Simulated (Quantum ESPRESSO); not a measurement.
# AgO: equation of state with PBE

Crystal: AgO.

```xyz
2
Lattice="0.0000 2.4080 2.4080 2.4080 0.0000 2.4080 2.4080 2.4080 0.0000" Properties=species:S:1:pos:R:3 pbc="T T T"
Ag    0.0000    0.0000    0.0000
O     3.6120    3.6120    3.6120
```

```yaml
Program: Quantum ESPRESSO 7.5
Task: equation of state
Functional: PBE
Potentials_or_basis: SSSP 1.3 efficiency PBE
Cutoff: 816 eV
Density_cutoff: 5987 eV
k_mesh: 10 × 10 × 10
Occupations: fermi-dirac, width 0.05 eV
Spin: no spin polarisation
```

The equilibrium volume is 16.08 Å³/atom (rough: see the caveat). The bulk modulus is 91 GPa (rough).

Energy against volume, from the lowest point:
```
volume (Å³/atom)  energy (meV/atom)
          13.125             196.27
          13.404             147.13
          13.683             105.48
          13.963              70.60
          14.242              41.79
          14.521              18.44
          14.800               0.00
```

All runs of the series together: 84 s on 1 thread of Intel(R) Xeon(R) 6975P-C (Granite Rapids), with other jobs on the host.

Caveat: the minimum lies near or beyond the end of the volumes run.
